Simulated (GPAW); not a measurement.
# ZnS (F-43m) in GPAW: further runs

The runs below take ZnS through equation of state, with r2SCAN, AM05.

Everything below comes from runs of GPAW 26.7.0. Logs are shortened: lines on timing, memory, paths and dates and some standing lists are left out, and cuts for length are marked. The log counts tension as positive stress, the text compression.

**What was measured.**

“Electronic, vibrational, and thermodynamic properties of ZnS (zincblende and rocksalt structure)”, 2009, arxiv:0911.5022 quotes, for a bulk crystal of ZnS: bulk modulus 76.9 GPa.

The runs below are set against these values where they give the same quantity.

## Step 1: Starting point

Symmetry: F-43m, No. 216, cubic system. Conventional cell: a = 5.404 Å, b = 5.404 Å, c = 5.404 Å, α = 90.00°, β = 90.00°, γ = 90.00°. Around Zn (site symmetry -43m) lie 4 S at 2.34 Å. Around S (site symmetry -43m) lie 4 Zn at 2.34 Å.

## Step 2: Equation of state, r2SCAN

run.py reads:

```python
from ase.eos import EquationOfState
from ase.io import Trajectory
from ase.spacegroup import crystal
from ase.units import GPa
from gpaw import GPAW, PW

# Zn 4c
# S 4a
atoms = crystal(['Zn', 'S'],
                basis=[[0.25, 0.25, 0.25],
                       [0.0, 0.0, 0.0]],
                spacegroup=216, setting=1,  # F-43m
                cellpar=[5.404, 5.404, 5.404, 90.0, 90.0, 90.0],
                primitive_cell=True)

traj = Trajectory('eos.traj', 'w')
volumes, energies = [], []
for x in [0.94, 0.96, 0.98, 1.0, 1.02, 1.04, 1.06]:
    a = atoms.copy()
    a.set_cell(atoms.cell * x**(1 / 3), scale_atoms=True)
    calc = GPAW(mode=PW(600),
                xc='MGGA_X_R2SCAN+MGGA_C_R2SCAN',
                kpts={'size': (7, 7, 7), 'gamma': True},
                occupations={'name': 'fermi-dirac', 'width': 0.05},
                nbands=18,
                convergence={'density': 1e-05, 'energy': 1e-05},
                maxiter=150,
                txt=f'eos-{x:.2f}.txt')
    a.calc = calc
    energies.append(a.get_potential_energy(force_consistent=True))
    volumes.append(a.get_volume())
    p = -a.get_stress()[:3].mean() / GPa
    calc.write(f'eos-{x:.2f}.gpw')
    traj.write(a)
    print(f'{x:.2f} {volumes[-1]:10.4f} A^3 {energies[-1]:14.6f} eV {p:9.3f} GPa', flush=True)

v0, e0, B = EquationOfState(volumes, energies, eos='birchmurnaghan').fit()
print(f'V0 = {v0:.4f} A^3, E0 = {e0:.6f} eV, B0 = {B / GPa:.2f} GPa')
```

Potentials or basis: GPAW PAW data sets (gpaw-data 1.2.1), pw.

Launch:

```bash
$ OMP_NUM_THREADS=1 python run.py
```

Standard output:

```text
__  _  _
 | _ |_)|_||  |
 |__||  | ||/\| - 26.7.0

Input parameters:
  mode=PW(ecut=600.0),
  convergence={'density': 1e-05, 'energy': 1e-05},
  kpts=MonkhorstPack(size=(7, 7, 7), gamma=True),
  maxiter=150,
  nbands=18,
  occupations=Occupations(name='fermi-dirac', width=0.05),
  xc=XC(name='MGGA_X_R2SCAN+MGGA_C_R2SCAN')

Diagonalizing LCAO Hamiltonian
Converting LCAO to pw mode

           Zn

       S

Atoms  # Å, Bohr magnetons
|   | symbol |        x |        y |        z |    initial magnetic moments |
|---|--------|----------|----------|----------|-----------------------------|
| 0 |     Zn | 1.323421 | 1.323421 | 1.323421 | ( 0.0000,  0.0000,  0.0000) |
| 1 |      S | 0.000000 | 0.000000 | 0.000000 | ( 0.0000,  0.0000,  0.0000) |

Unit cell  # Å
| periodic |        x |        y |        z |  lengths |    angles |
|----------|----------|----------|----------|----------|-----------|
|      yes | 0.000000 | 2.646842 | 2.646842 | 3.743199 | 60.000000 |
|      yes | 2.646842 | 0.000000 | 2.646842 | 3.743199 | 60.000000 |
|      yes | 2.646842 | 2.646842 | 0.000000 | 3.743199 | 60.000000 |

Number of symmetries: 24
Symmetry operations  # r_c * U_cc + t_c -> r_c
|    | kind |            matrix            |
|----|------|------------------------------|
|  0 |  E   |  1, 0, 0,  0, 1, 0,  0, 0, 1 |
|  1 |  σ   |  1, 0, 0,  0, 0, 1,  0, 1, 0 |
|  2 |  σ   |  1, 0,-1,  0, 1,-1,  0, 0,-1 |
|  3 |  C3  |  1, 0,-1,  0, 0,-1,  0, 1,-1 |
|  4 |  C3  |  1,-1, 0,  0,-1, 1,  0,-1, 0 |
|  5 |  σ   |  1,-1, 0,  0,-1, 0,  0,-1, 1 |
|  6 |  σ   |  0, 1, 0,  1, 0, 0,  0, 0, 1 |
|  7 |  C3  |  0, 1, 0,  0, 0, 1,  1, 0, 0 |
|  8 |  C2  |  0, 1,-1,  1, 0,-1,  0, 0,-1 |
|  9 |  S4  |  0, 1,-1,  0, 0,-1,  1, 0,-1 |
| 10 |  C3  |  0, 0, 1,  1, 0, 0,  0, 1, 0 |
| 11 |  σ   |  0, 0, 1,  0, 1, 0,  1, 0, 0 |
| 12 |  S4  |  0, 0,-1,  1, 0,-1,  0, 1,-1 |
| 13 |  C3  |  0, 0,-1,  0, 1,-1,  1, 0,-1 |
| 14 |  S4  |  0,-1, 1,  1,-1, 0,  0,-1, 0 |
| 15 |  C2  |  0,-1, 1,  0,-1, 0,  1,-1, 0 |
| 16 |  C3  |  0,-1, 0,  1,-1, 0,  0,-1, 1 |
| 17 |  S4  |  0,-1, 0,  0,-1, 1,  1,-1, 0 |
| 18 |  S4  | -1, 1, 0, -1, 0, 1, -1, 0, 0 |
| 19 |  C3  | -1, 1, 0, -1, 0, 0, -1, 0, 1 |
| 20 |  C3  | -1, 0, 1, -1, 1, 0, -1, 0, 0 |
| 21 |  S4  | -1, 0, 1, -1, 0, 0, -1, 1, 0 |
| 22 |  σ   | -1, 0, 0, -1, 1, 0, -1, 0, 1 |
| 23 |  C2  | -1, 0, 0, -1, 0, 1, -1, 1, 0 |

BZ-sampling:
  Number of BZ points: 343
  Number of IBZ points: 20

  Monkhorst-Pack size: [7, 7, 7]
  Monkhorst-Pack shift: [0, 0, 0]

K-points  # in reciprocal-cell coordinates
|     |                                coordinates |     weight |
|-----|--------------------------------------------|------------|
|   0 | (  0.00000000,   0.00000000,   0.00000000) | 0.00291545 |
|   1 | (  0.14285714,   0.14285714,   0.00000000) | 0.01749271 |
|   2 | (  0.14285714,   0.14285714,   0.14285714) | 0.02332362 |
|   3 | (  0.28571429,   0.14285714,   0.14285714) | 0.03498542 |
|   4 | (  0.28571429,   0.28571429,   0.00000000) | 0.01749271 |
|   5 | (  0.28571429,   0.28571429,   0.14285714) | 0.06997085 |
|   6 | (  0.28571429,   0.28571429,   0.28571429) | 0.02332362 |
|   7 | (  0.42857143,  -0.28571429,  -0.28571429) | 0.03498542 |
|   8 | (  0.42857143,   0.28571429,  -0.42857143) | 0.13994169 |
|   9 | (  0.42857143,   0.28571429,  -0.28571429) | 0.06997085 |
| ... |                                            |            |
|  19 | (  0.42857143,   0.42857143,   0.42857143) | 0.02332362 |

Plane wave coefficients: 1259
Cutoff: 600.0 eV

Spin-components: 1 (collinear spins)
Bands:           18
Projectors:      11
Spin-degeneracy: 2
Datatype:        complex128

Parallelization:
  kpt:    1
  domain: 1
  band:   1

Density:
  Valence electrons: 18.0
  Components: 1
  Grid points: [24 24 24]
  Charge: 0.0  # |e|

Potential:
  Grid points: [24 24 24]

species:
  Zn:
    name:    Zinc
    Z:       30.0
    valence: 12
    core:    18
    charge:  0.0  # [|e|]
    compensation charges:
      type: gauss
      rc: 0.37  # [Å]
      lmax: 2
    cutoffs:
      filter: 2.14  # [Å]
      core: 2.28  # [Å]
    projectors
    | kind |    occ | energy [eV] | rcut [Å] |
    |------|--------|-------------|----------|
    |   4s |  2.000 |      -5.977 |    1.286 |
    |   4p |  0.000 |      -1.117 |    1.270 |
    |   3d | 10.000 |     -10.142 |    1.180 |
    |    s |        |      21.234 |    1.286 |
    |    p |        |      26.095 |    1.270 |
    |    d |        |      17.070 |    1.180 |

    Using partial waves for Zn as LCAO basis

  S:
    name:    Sulfur
    Z:       16.0
    valence: 6
    core:    10
    charge:  0.0  # [|e|]
    compensation charges:
      type: gauss
      rc: 0.24  # [Å]
      lmax: 2
    cutoffs:
      filter: 1.77  # [Å]
      core: 1.66  # [Å]
    projectors
    | kind |    occ | energy [eV] | rcut [Å] |
    |------|--------|-------------|----------|
    |   3s |  2.000 |     -17.254 |    0.974 |
    |   3p |  4.000 |      -7.008 |    0.979 |
    |    s |        |       9.957 |    0.974 |
    |    p |        |      20.203 |    0.979 |
    |    d |        |       0.000 |    0.900 |

    Using partial waves for S as LCAO basis

Reference energy: -59718.946550  # eV

eigensolver:
  PPCG
  Converge bands: occupied
  niter=2

density mixing:
  MSR1-Mixer
  Pratt-step length: 0.05
  Maximum mixing coefficient: 0.75
  Old densities: 10
  SVD Regularization: 0.005
  Good broyden scale: 1.0
  Trust region scale: 1.0
  Backstep threshold: 4.0
  History deletion threshold: 6.0
  Fourier metric: weight=20.0, sigma=0.015

occupation numbers:
  Fermi-Dirac:
    width: 0.0500  # eV

poisson solver:
  ecut: 4800.0  # eV

xc functional:
  name: MGGA_X_R2SCAN+MGGA_C_R2SCAN with 2 nearest neighbor stencil

convergence criteria:
- Maximum integral of absolute [dens]ity change: 1e-05 electrons / valence electron
- Maximum [total energy] change in last 3 cyles: 1e-05 eV / valence electron
- Maximum integral of absolute [eigenst]ate change: 4e-08 eV^2 / valence electron
maximum number of iterations: 150

SCF iterations
|iter     | |      energy | eigst |  dens |
|---------|-|-------------|-------|-------|
|iter:   1| |  -20.010493 | -0.05 |       |
|iter:   2| |  -17.760887 | -1.02 | -1.25 |
|iter:   3| | -237.628177 | +1.14 | -1.23 |
|iter:   4| |  -21.029351 | +1.29 | +0.20 |
|iter:   5| |  -17.677322 | -0.33 | -0.72 |
|iter:   6| |  -17.660217 | -2.22 | -1.73 |
|iter:   7| |  -17.664529 | -2.76 | -2.02 |
|iter:   8| |  -17.664438 | -4.45 | -2.88 |
|iter:   9| |  -17.664444c| -5.09 | -3.62 |
|iter:  10| |  -17.664444c| -7.04 | -4.08 |
|iter:  11| |  -17.664444c| -7.60c| -4.96 |
|iter:  12| |  -17.664444c| -7.99c| -5.74c|

Converged in 12 steps
Energy contributions relative to reference atoms: (reference = -59718.946550)

Energy contributions:
  Kinetic:          22.853315
  Coulomb:         -19.109992
  Zero:             -0.110834
  External:          0.000000
  Xc:              -21.296934
  Entropy:          -0.000000
  Spinorbit:         0.000000
  ----------------------------
  Free energy:     -17.664444
  Extrapolated:    -17.664444

dipole moment: (-19.642467, -19.642467, -19.642467)  # |e|*Ang

Fermi level: 6.171
Eigenvalues  # (at kpt = [0.000, 0.000, 0.000])
| band index |      eig [eV] | occ [0-2] |
|------------|---------------|-----------|
|          0 |        -9.967 |     2.000 |
|          1 |        -2.547 |     2.000 |
|          2 |        -2.547 |     2.000 |
|          3 |        -2.547 |     2.000 |
|          4 |        -1.913 |     2.000 |
|          5 |        -1.913 |     2.000 |
[... 10 lines left out ...]
|         16 |        19.690 |     0.000 |
|         17 |        19.690 |     0.000 |

Gap: 2.962 eV
Transition (v -> c):
  (s=0, k=0, n=8, [0.00, 0.00, 0.00]) -> (s=0, k=0, n=9, [0.00, 0.00, 0.00])
No difference between direct/indirect transitions

Stress tensor  # eV/Ang^3
|         x |         y |         z |
|-----------|-----------|-----------|
| -0.026358 |  0.000000 |  0.000000 |
|  0.000000 | -0.026358 |  0.000000 |
|  0.000000 |  0.000000 | -0.026358 |

# Writing to eos-0.94.gpw (mode='')
```

stdout:

```text
0.94    37.0863 A^3     -17.664444 eV     4.223 GPa
0.96    37.8754 A^3     -17.680601 eV     2.244 GPa
0.98    38.6645 A^3     -17.687548 eV     0.476 GPa
1.00    39.4535 A^3     -17.686272 eV    -1.107 GPa
1.02    40.2426 A^3     -17.677582 eV    -2.522 GPa
1.04    41.0317 A^3     -17.662295 eV    -3.788 GPa
1.06    41.8208 A^3     -17.641115 eV    -4.921 GPa
V0 = 38.9254 A^3, E0 = -17.687993 eV, B0 = 79.51 GPa
```

Run time: 4.6 min. Hardware: 1 thread of Arm Neoverse V2, shared host; peak memory 0.75 GiB.

Results:

| Property | Result |
| --- | --- |
| Equilibrium volume | 19.46 Å³/atom (rough: see the caveat) |
| Bulk modulus | 80 GPa (rough) |

Energy against volume, from the lowest point:
| volume (Å³/atom) | energy (meV/atom) |
| --- | --- |
| 18.543 | 11.55 |
| 18.938 | 3.47 |
| 19.332 | 0.00 |
| 19.727 | 0.64 |
| 20.121 | 4.98 |
| 20.516 | 12.63 |
| 20.910 | 23.22 |

Caveat: the PAW data sets were made with another functional, which shifts forces and pressure a little.

## Step 3: Equation of state, AM05

run.py: that of step 2 with these lines changed.

```diff
@@ -1,15 +1,16 @@
+from ase import Atoms
 from ase.eos import EquationOfState
 from ase.io import Trajectory
-from ase.spacegroup import crystal
 from ase.units import GPa
-from gpaw import GPAW, PW
+from gpaw import GPAW, PW, setup_paths
 
-# Zn 4c
-# S 4a
-atoms = crystal(['Zn', 'S'],
-                basis=[[0.25, 0.25, 0.25],
-                       [0.0, 0.0, 0.0]],
-                spacegroup=216, setting=1,  # F-43m
-                cellpar=[5.404, 5.404, 5.404, 90.0, 90.0, 90.0],
-                primitive_cell=True)
+setup_paths.insert(0, '.')
+
+atoms = Atoms(['Zn', 'S'],
+              cell=[[0.0, 2.702, 2.702],
+                    [2.702, 0.0, 2.702],
+                    [2.702, 2.702, 0.0]],
+              scaled_positions=[[0.75, 0.75, 0.75],
+                                [0.0, 0.0, 0.0]],
+              pbc=True)
 
@@ -21,3 +22,3 @@
     calc = GPAW(mode=PW(600),
-                xc='MGGA_X_R2SCAN+MGGA_C_R2SCAN',
+                xc='AM05',
                 kpts={'size': (7, 7, 7), 'gamma': True},
```

Potentials or basis: PAW data sets generated in the run's folder for this functional, pw.

Launch:

```bash
$ gpaw-setup -f AM05 S Zn
$ OMP_NUM_THREADS=1 python run.py
```

It took 74 s on 1 thread of Arm Neoverse V2, shared host; peak memory 0.21 GiB.

Results (log left out):

```yaml
Equilibrium_volume: 19.40 Å³/atom
Bulk_modulus: 76 GPa
Pressure_derivative_of_the_bulk_modulus: 4.4
```

Energy against volume, from the lowest point:
```
volume (Å³/atom)  energy (meV/atom)
          18.543               9.63
          18.938               2.65
          19.332               0.00
          19.727               1.22
          20.121               5.94
          20.516              13.77
          20.910              24.38
```

## Step 4: Comparison with measurements

Step 3. Against the measured bulk modulus of ZnS, 76.9 GPa (quoted in “Electronic, vibrational, and thermodynamic properties of ZnS (zincblende and rocksalt structure)”, 2009, arxiv:0911.5022), the calculated 76 GPa is off by -1.1 %. The fit is for a static lattice scaled at fixed shape and fixed fractional positions.
